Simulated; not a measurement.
Input and command of a calculation (plane waves; scalar-relativistic PAW potentials unless the input names others):

```yaml
crystal:
  lattice:
    - [4.9079865125, 0.0, 0.0]
    - [0.0, 4.9079865125, 0.0]
    - [0.0, 0.0, 2.9077195259]
  atoms:
    - { symbol: Nb, position: [0.5, 0.5, 0.5] }
    - { symbol: Nb, position: [0.0, 0.0, 0.0] }
    - { symbol: O, position: [0.7095600278, 0.7095600278, 0.0] }
    - { symbol: O, position: [0.7904399722, 0.2095600278, 0.5] }
    - { symbol: O, position: [0.2904399722, 0.2904399722, 0.0] }
    - { symbol: O, position: [0.2095600278, 0.7904399722, 0.5] }
basis:
  ecutwfc: 420
kpoints:
  mp_grid: { grid: [8, 8, 12], shift: [0.5, 0.5, 0.5] }
hamiltonian:
  xc: pbesol
scf:
  occupations: { method: gaussian, width: 0.1 }
  initial_density: { chi_scale: 0.0 }
  eigensolver: { kind: davidson }
output:
  forces: true
  eigenvalues: true
  stress: true
relax:
  adjacent_minimum: "off"
  f_tol: 0.005
  max_steps: 80
  cell: { stress_tol: 0.05 }
```

```bash
dft run input.yaml --threads 1 --pin off --max-ram 2560MiB --backend cpu --events-out ev --progress --plain --runs-dir out
```

Abridged log:
```
Basis set: ecut = 420 eV, 1373 PW (Γ), exchange–correlation on 72×72×40 points (8 copies of the dense FFT grid, shifted against one another)
Bands: 31, of which v1, the nominal top of the filled ones, is band 25 counted from 1 (24 counted from 0)
Symmetry: 16 space group operations
k-points: 60 of 768
SCF iter   1: F=—  HF=-11249.485569 eV  |F-HF|=—  |Δ(HF+E_count)|=         —  Δρ=2.14e-1  dr2=3.54e1  ethr=1.00e-1  ⟨swp⟩=3.6  Hψ=4861  notcnv=0
SCF iter   2: F=—  HF=-11240.153846 eV  |F-HF|=—  |Δ(HF+E_count)|=    9.33e0  Δρ=6.58e-2  dr2=1.99e0  ethr=4.13e-3  ⟨swp⟩=3.1  Hψ=8599  notcnv=0  defer=11
SCF iter   3: F=—  HF=-11239.678930 eV  |F-HF|=—  |Δ(HF+E_count)|=   4.75e-1  Δρ=3.45e-2  dr2=4.79e-1  ethr=3.98e-3  ⟨swp⟩=3.8  Hψ=4071  notcnv=0  defer=35
SCF iter   4: F=—  HF=-11239.584835 eV  |F-HF|=—  |Δ(HF+E_count)|=   9.41e-2  Δρ=4.82e-3  dr2=8.21e-3  ethr=9.59e-4  ⟨swp⟩=4.2  Hψ=4632  notcnv=0  defer=45
SCF iter   5: F=—  HF=-11239.586603 eV  |F-HF|=—  |Δ(HF+E_count)|=   1.77e-3  Δρ=1.56e-3  dr2=1.84e-3  ethr=1.64e-5  ⟨swp⟩=4.5  Hψ=4919  notcnv=0  defer=23
SCF iter   6: F=—  HF=-11239.586422 eV  |F-HF|=—  |Δ(HF+E_count)|=   1.81e-4  Δρ=1.78e-4  dr2=1.63e-5  ethr=3.68e-6  ⟨swp⟩=3.7  Hψ=4154  notcnv=0  defer=13
SCF iter   7: F=—  HF=-11239.586381 eV  |F-HF|=—  |Δ(HF+E_count)|=   4.17e-5  Δρ=7.53e-5  dr2=4.88e-6  ethr=3.26e-8  ⟨swp⟩=4.0  Hψ=4683  notcnv=0  defer=2
SCF iter   8: F=—  HF=-11239.586382 eV  |F-HF|=—  |Δ(HF+E_count)|=   1.33e-6  Δρ=3.49e-5  dr2=1.14e-6  ethr=9.75e-9  ⟨swp⟩=3.0  Hψ=3586  notcnv=0  defer=2
   ...
SCF iter   3: F=-11239.592771 eV  HF=-11239.592771 eV  |F-HF|=1.93e-9  |Δ(HF+E_count)|=   2.36e-8  Δρ=3.68e-6  dr2=5.21e-9  ethr=2.01e-10  ⟨swp⟩=3.2  Hψ=4378  notcnv=0
SCF 7 converged in 3 iterations: F = -11239.592771 eV  dr2 = 5.21e-9
  Residual-converged pass: ⟨swp⟩=3.5  Hψ=4467  notcnv=0  max |occ|·‖R‖ = 3.0e-6 eV (tolerance 3.0e-6 eV) dr2=5.46e-9  dr2_onsite=2.73e-10  max |Δocc| = 2.9e-10
relax step   7: F+E_penalty+E_count = -11239.59277071 eV  Δ(F+E_penalty+E_count) = -3.064e-5 eV  max|allowed force component| = 5.878e-4 eV/Å  Δτ_max = 0.0004 Å  P =  0.000 GPa  Ω = 69.913 Å³  energy of the carried Pulay correction = +2.115e-5 eV  (3 SCF iters, dr2 threshold 1.98e-8 eV, accepted)
SCF iter   1: F=—  HF=-11239.592792 eV  |F-HF|=—  |Δ(HF+E_count)|=         —  Δρ=1.87e-5  dr2=1.05e-7  ethr=6.76e-6  ⟨swp⟩=11.9  Hψ=14550  notcnv=3
SCF iter   2: F=—  HF=-11239.592738 eV  |F-HF|=—  |Δ(HF+E_count)|=   5.40e-5  Δρ=3.10e-5  dr2=3.74e-7  ethr=2.10e-10  ⟨swp⟩=6.3  Hψ=7494  notcnv=0
SCF iter   3: F=—  HF=-11239.592738 eV  |F-HF|=—  |Δ(HF+E_count)|=   8.95e-8  Δρ=1.18e-5  dr2=4.58e-8  ethr=2.10e-10  ⟨swp⟩=3.9  Hψ=4445  notcnv=0
SCF iter   4: F=—  HF=-11239.592738 eV  |F-HF|=—  |Δ(HF+E_count)|=   9.40e-9  Δρ=6.79e-6  dr2=1.67e-8  ethr=9.15e-11  ⟨swp⟩=2.0  Hψ=3384  notcnv=0
SCF iter   5: F=—  HF=-11239.592738 eV  |F-HF|=—  |Δ(HF+E_count)|=   4.01e-9  Δρ=6.34e-7  dr2=1.74e-10  ethr=1.00e-12  ⟨swp⟩=3.2  Hψ=8215  notcnv=0
SCF iter   6: F=—  HF=-11239.592738 eV  |F-HF|=—  |Δ(HF+E_count)|=  1.46e-10  Δρ=1.33e-6  dr2=6.41e-10  ethr=1.00e-12  ⟨swp⟩=3.2  Hψ=4440  notcnv=0  recentre
SCF iter   7: F=-11239.592738 eV  HF=-11239.592738 eV  |F-HF|=2.55e-11  |Δ(HF+E_count)|=  1.78e-10  Δρ=1.93e-7  dr2=2.88e-11  ethr=1.00e-12  ⟨swp⟩=3.0  Hψ=4353  notcnv=0
SCF 8 converged in 7 iterations: F = -11239.592738 eV  dr2 = 2.88e-11
  Residual-converged pass: ⟨swp⟩=3.1  Hψ=4276  notcnv=0  max |occ|·‖R‖ = 1.6e-7 eV (tolerance 1.6e-7 eV) dr2=2.35e-11  dr2_onsite=6.08e-13  max |Δocc| = 2.8e-12
SCF converged after 7 iterations
Free energy (F): -11239.592738 eV
Harris-Foulkes:  -11239.592738 eV  (|F-HF|=2.55e-11)
Internal energy: -11239.577556 eV  (E = F + TS)
E sigma→0 (E₀):  -11239.585147 eV
Entropy (-TS):   -0.015182 eV (-2.530 meV/atom)
Fermi energy:    12.816864 eV
--- Forces (eV/Å), atoms counted from 1 ---
  atom   1  Nb     0.00000000     0.00000000     0.00000000
  atom   2  Nb     0.00000000     0.00000000     0.00000000
  atom   3  O     -0.00058752    -0.00058752     0.00000000
  atom   4  O      0.00058752    -0.00058752     0.00000000
  atom   5  O      0.00058752     0.00058752     0.00000000
  atom   6  O     -0.00058752     0.00058752     0.00000000
--- Stress (GPa, compression-positive) ---
       -0.001777       0.000000       0.000000
        0.000000      -0.001777       0.000000
        0.000000       0.000000       0.000818
  P = ⅓ Tr σ = -0.0009 GPa (-0.009 kbar)
--- Relaxed structure (6 steps of the walk, 6 accepted, 2 SCFs on fresh bases) ---
  F+E_penalty+E_count = -11239.59273769 eV   max|allowed force component| = 5.875e-4 eV/Å   (the final SCF, on the basis selected at the relaxed cell)
  cell:  # Å, volume = 69.9133 Å³
    - [4.92628893, 0.0, 0.0]
    - [0.0, 4.92628893, 0.0]
    - [0.0, 0.0, 2.88084755]
  atoms:
    - { symbol: Nb, position: [0.49999999, 0.49999999, 0.49999999] }
    - { symbol: Nb, position: [0.0, 0.0, 0.0] }
    - { symbol: O, position: [0.71147923, 0.71147923, 0.0] }
    - { symbol: O, position: [0.78852076, 0.21147923, 0.49999999] }
    - { symbol: O, position: [0.28852076, 0.28852076, 0.0] }
    - { symbol: O, position: [0.21147923, 0.78852076, 0.49999999] }
```

Apart from outputs and empty bands, the input differs from a reference run on usual settings in scf.initial_density.chi_scale: not typed → 0.0; kpoints.mp_grid.shift: not typed → [0.5, 0.5, 0.5]; scf.eigensolver.kind: not typed → "davidson". The reference, at the same start, ended its own course with a relaxed volume of 11.66 Å³/atom, pressure 0.00 GPa, largest force 0.000 eV/Å, no gap on the mesh. This run converged in 40 SCF iterations over all its steps (reference: 32) with an energy at zero smearing 0.54 meV/atom above the reference's, a relaxed volume of 11.65 Å³/atom, pressure 0.00 GPa, largest force 0.001 eV/Å, no gap on the mesh.

It took 82 s on 1 thread of Arm Neoverse V1 (shared host), peak memory 0.36 GiB.